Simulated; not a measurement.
A plane-wave DFT run (scalar-relativistic PAW potentials unless the input names others): input and command.

```yaml
crystal:
  lattice:
    - [3.7239301622, 2.1500120816, 8.6950783105]
    - [-3.7239301622, 2.1500120816, 8.6950783105]
    - [0.0, -4.3000241632, 8.6950783105]
  atoms:
    - { symbol: Ba, position: [0.7830945613, 0.7830945613, 0.7830945613] }
    - { symbol: Ba, position: [0.2169054387, 0.2169054387, 0.2169054387] }
    - { symbol: Ba, position: [0.0, 0.0, 0.0] }
    - { symbol: Pb, position: [0.7343576237, 0.2977721017, 0.2977721017] }
    - { symbol: Pb, position: [0.2977721017, 0.7343576237, 0.2977721017] }
    - { symbol: Pb, position: [0.2977721017, 0.2977721017, 0.7343576237] }
    - { symbol: Pb, position: [0.5, 0.5, 0.0] }
    - { symbol: Pb, position: [0.0, 0.5, 0.5] }
    - { symbol: Pb, position: [0.5, 0.0, 0.5] }
    - { symbol: Pb, position: [0.2656423763, 0.7022278983, 0.7022278983] }
    - { symbol: Pb, position: [0.7022278983, 0.7022278983, 0.2656423763] }
    - { symbol: Pb, position: [0.7022278983, 0.2656423763, 0.7022278983] }
basis:
  ecutwfc: "44.1 Ry"
kpoints:
  mp_grid: { grid: [6, 6, 6] }
hamiltonian:
  xc: pbe
scf:
  occupations: { method: gaussian, width: 0.1 }
  initial_density: { chi_scale: 0.1 }
output:
  forces: true
  eigenvalues: true
  stress: true
```

```bash
dft run input.yaml --threads 1 --pin off --max-ram 2560MiB --backend cpu --events-out ev --progress --plain --runs-dir out
```

Abridged log:
```
Pseudopotentials: kind: paw
Pseudopotential: Ba, paw, valence charge 10, recommended cutoff 420 eV (normal)
Pseudopotential: Pb, paw, valence charge 14, recommended cutoff 420 eV (normal)
Functional definition: PBE
Crystal: 12 atoms, lattice volume = 417.703 Å³
Basis set: ecut = 600.01106672 eV, 13979 PW (Γ), exchange–correlation on 160×160×160 points (8 copies of the dense FFT grid, shifted against one another)
Bands: 94, of which v1, the nominal top of the filled ones, is band 78 counted from 1 (77 counted from 0)
Symmetry: 12 space group operations
Space group: R-3m (ITA 166), of the structure as read, at distance tolerance 7.5e-5 Å
k-points: 32 of 216
Initial density: superposition of atomic densities (chi_scale 0.1, normalization cell, long waves kept (reshape's long-wave potential 0.02 eV rms))
Initial wavefunctions: pseudopotential atomic-orbital guess
Functional: x = pbe(κ = 0.804, μ = 0.21951497), c = pbe(β = 0.06672455)
SCF iter   1: F=—  HF=-125020.412632 eV  |F-HF|=—  |Δ(HF+E_count)|=         —  Δρ=4.08e-2  dr2=3.45e1  ethr=3.10e-3  ⟨swp⟩=12.7  Hψ=17637  notcnv=0
SCF iter   2: F=—  HF=-125014.466109 eV  |F-HF|=—  |Δ(HF+E_count)|=    5.95e0  Δρ=2.32e-2  dr2=1.26e1  ethr=3.10e-3  ⟨swp⟩=5.6  Hψ=7255  notcnv=0  defer=278
SCF iter   3: F=—  HF=-125011.158067 eV  |F-HF|=—  |Δ(HF+E_count)|=    3.31e0  Δρ=5.44e-3  dr2=6.14e-1  ethr=3.10e-3  ⟨swp⟩=7.1  Hψ=7780  notcnv=0  defer=277
SCF iter   4: F=—  HF=-125010.972758 eV  |F-HF|=—  |Δ(HF+E_count)|=   1.85e-1  Δρ=1.56e-3  dr2=1.69e-2  ethr=3.94e-4  ⟨swp⟩=4.6  Hψ=4387  notcnv=0  defer=274
SCF iter   5: F=—  HF=-125010.973652 eV  |F-HF|=—  |Δ(HF+E_count)|=   8.94e-4  Δρ=3.79e-4  dr2=1.03e-3  ethr=1.08e-5  ⟨swp⟩=2.2  Hψ=3797  notcnv=0  defer=273
SCF iter   6: F=—  HF=-125010.973718 eV  |F-HF|=—  |Δ(HF+E_count)|=   6.54e-5  Δρ=9.79e-5  dr2=6.89e-5  ethr=6.62e-7  ⟨swp⟩=2.0  Hψ=3757  notcnv=0  defer=273
SCF iter   7: F=—  HF=-125010.973952 eV  |F-HF|=—  |Δ(HF+E_count)|=   2.35e-4  Δρ=3.18e-5  dr2=1.18e-5  ethr=4.41e-8  ⟨swp⟩=2.0  Hψ=4783  notcnv=0  defer=273
SCF iter   8: F=—  HF=-125010.973952 eV  |F-HF|=—  |Δ(HF+E_count)|=   4.24e-7  Δρ=1.08e-5  dr2=8.66e-7  ethr=7.58e-9  ⟨swp⟩=2.6  Hψ=5368  notcnv=0  defer=273
SCF iter   9: F=-125010.973952 eV  HF=-125010.973952 eV  |F-HF|=1.67e-8  |Δ(HF+E_count)|=   2.50e-8  Δρ=3.14e-6  dr2=8.50e-8  ethr=6.41e-11  ⟨swp⟩=18.9  Hψ=21626  notcnv=0
SCF 1 converged in 9 iterations: F = -125010.973952 eV  dr2 = 8.50e-8
SCF converged after 9 iterations
Free energy (F): -125010.973952 eV
Harris-Foulkes:  -125010.973952 eV  (|F-HF|=1.67e-8)
Internal energy: -125010.944142 eV  (E = F + TS)
E sigma→0 (E₀):  -125010.959047 eV
Entropy (-TS):   -0.029810 eV (-2.484 meV/atom)
Fermi energy:    9.713084 eV
--- Forces (eV/Å), atoms counted from 1 ---
  atom   1  Ba     0.00000000     0.00000000    -0.00069688
  atom   2  Ba     0.00000000     0.00000000     0.00069688
  atom   3  Ba     0.00000000     0.00000000     0.00000000
  atom   4  Pb     0.00190390     0.00109922     0.00387662
  atom   5  Pb    -0.00190390     0.00109922     0.00387662
  atom   6  Pb     0.00000000    -0.00219843     0.00387662
  atom   7  Pb     0.00000000     0.00000000     0.00000000
  atom   8  Pb     0.00000000     0.00000000     0.00000000
  atom   9  Pb     0.00000000     0.00000000     0.00000000
  atom  10  Pb    -0.00190390    -0.00109922    -0.00387662
  atom  11  Pb     0.00000000     0.00219843    -0.00387662
  atom  12  Pb     0.00190390    -0.00109922    -0.00387662
--- Stress (GPa, compression-positive) ---
        0.008479       0.000000       0.000000
        0.000000       0.008479       0.000000
        0.000000       0.000000      -0.008200
  P = ⅓ Tr σ = 0.0029 GPa (0.029 kbar)
```

Apart from outputs, empty bands and the relaxation, which only the reference makes, the input differs from a reference run on usual settings in scf.initial_density.chi_scale: not typed → 0.1; basis.ecutwfc: 420 → "44.1 Ry". The reference, at the same geometry, ended its own course with pressure 0.00 GPa, largest force 0.004 eV/Å, no gap on the mesh. This run converged in 9 SCF iterations with an energy at zero smearing 0.56 meV/atom below the reference's, pressure 0.00 GPa, largest force 0.004 eV/Å, no gap on the mesh.

Time: 110 s on 1 thread of Intel(R) Xeon(R) 6975P-C (Granite Rapids), with other jobs on the host, peak memory 1.9 GiB.